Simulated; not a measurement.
Crystal: GdPd3.

```
Gd Pd
1.0
     4.08000    0.00000    0.00000
     0.00000    4.08000    0.00000
     0.00000    0.00000    4.08000
Gd Pd
1 3
Direct
  0.00000 0.00000 0.00000
  0.50000 0.50000 0.00000
  0.50000 0.00000 0.50000
  0.00000 0.50000 0.50000
```

| Item | Value |
| --- | --- |
| Program | unnamed code |
| Task | relaxation of cell and atoms |
| Functional | PBE |
| Potentials or basis | built-in PAW |
| Cutoff | 420 eV (not typed: the program's choice for these potentials) |
| k mesh | 5 × 5 × 5 |
| Occupations | fermi-dirac, width 0.05 eV |
| Spin | collinear spin, ferromagnetic start |
| Starting moments | [7.0, 0.0, 0.0, 0.0] μB |

At the start: volume 16.98 Å³/atom.

**Question.** Where does the relaxation end?

**Answer.** It ends after 5 steps and the volume is 17.82 Å³/atom (+5.0 %); space group Pm-3m (No. 221, to 0.05 Å); moment 7.10 μB per cell.

The path:
| step | energy change (eV) | largest force (eV/Å) | volume (Å³) |
| --- | --- | --- | --- |
| 1 | 0.0000 | 0.0000 | 67.92 |
| 2 | -0.0640 | 0.0000 | 71.78 |
| 3 | -0.0654 | 0.0000 | 71.33 |
| 4 | -0.0654 | 0.0000 | 71.29 |
| 5 | -0.0665 | 0.0000 | 71.29 |

Final structure:
```
CELL_PARAMETERS angstrom
4.14636 0.00000 0.00000
0.00000 4.14636 0.00000
0.00000 0.00000 4.14636
ATOMIC_POSITIONS crystal
Gd 0.00000 0.00000 0.00000
Pd 0.50000 0.50000 0.00000
Pd 0.50000 0.00000 0.50000
Pd 0.00000 0.50000 0.50000
```

Caveat: the plane-wave basis is chosen anew once the cell has moved, so the energies of steps on either side of that aren't comparable; without U or exact exchange the f levels are misplaced, which can close gaps and shift moments and volumes.

The PBE cell relaxation behind this (4 atoms in its input) took 15 s of wall time on 2 threads of Arm Neoverse V2, with a peak memory of 0.37 GiB. Launch command: `dft run input.yaml --threads 2 --pin off --max-ram 5632MiB --backend cpu --events-out ev --progress --plain --runs-dir out`. The host was shared, so the time is rough. The program was a development build.
